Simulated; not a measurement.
Perturbing Sr₂CaTeO₆

Base: an entry of the Crystallography Open Database (COD) whose atoms were relaxed with r2SCAN, the cell held.

```
CELL_PARAMETERS angstrom
5.79919 0.00000 0.00000
0.00000 5.83756 0.00000
-5.77129 0.00000 8.21744
ATOMIC_POSITIONS crystal
Sr 0.25774 0.46481 0.75001
Sr 0.74226 0.96481 0.74999
Sr 0.74226 0.53519 0.24999
Sr 0.25774 0.03519 0.25001
Ca 0.00000 0.50000 0.00000
Ca 0.00000 0.00000 0.50000
Te 0.50000 0.00000 0.00000
Te 0.50000 0.50000 0.50000
O 0.35450 0.26639 0.04281
O 0.64550 0.76639 0.45719
O 0.64550 0.73361 0.95719
O 0.35450 0.23361 0.54281
O 0.27353 0.80695 0.03808
O 0.72647 0.30695 0.46192
O 0.72647 0.19305 0.96192
O 0.27353 0.69305 0.53808
O 0.19596 0.02167 0.77221
O 0.80404 0.52167 0.72779
O 0.80404 0.97833 0.22779
O 0.19596 0.47833 0.27221
```

Atoms are numbered from 1 in the order listed; like atoms form one site, named after its first atom.

Computed with an electronic-structure code: DFT, r2SCAN, plane waves and PAW, scalar-relativistic, 500 eV cutoff, Γ-centred 5×4×3 k-points, Fermi–Dirac smearing 0.02 eV.

Question: Variant: z compressed by 4 %, ions at fixed fractional positions. What happens to the gradients (10²¹ V/m²)?

Answer: 

```tsv
site	atoms	V_zz base	η base	V_zz variant	η variant
Sr	1, 2, 3, 4	-4.66	0.41	-5.19	0.67
Ca	5, 6	0.40	0.57	-2.29	0.26
Te	7, 8	0.59	0.95	-8.10	0.04
O9	9, 10, 11, 12	9.97	0.16	9.32	0.21
O13	13, 14, 15, 16	9.88	0.15	9.24	0.17
O17	17, 18, 19, 20	10.00	0.08	9.31	0.10
```

The largest change of V_zz along a kept axis is on O17, from 10.00 to 9.31. The whole tensor moves most on Te, by 8.12 along its most changed direction. Small gradients that grow severalfold: Ca (0.40 to -2.29). In per cent, |V_zz| changes by +11 on Sr, -7 to -6 on O (all sites that start above 0.5, bar those whose gradient vanishes or changes sign or whose main axis turns by over 40°). Where |V_zz| stays above 0.1 and the axes keep their order, η moves most on Sr, from 0.41 to 0.67. On Te, Ca the largest principal value lies along another axis in the second run, so the two V_zz can't be compared directly.

Without spin–orbit coupling the gradients at and beside Te can be off by some per cent, at some sites by more.
For the variant: At this changed cell the r2SCAN pressure is 7 GPa. The atoms aren't relaxed in the changed cell (largest force 1.1 eV/Å).

Of two timed runs behind this (inputs of 20 atoms), the shorter took 28 s of wall time and the longer 2.2 min, on 4 threads of Arm Neoverse V2. Launch command: `dft run input.yaml --threads 4 --pin off --max-ram 8192MiB --backend cpu --events-out ev --progress --plain --runs-dir out`. The hosts were shared, and the program was a development build.
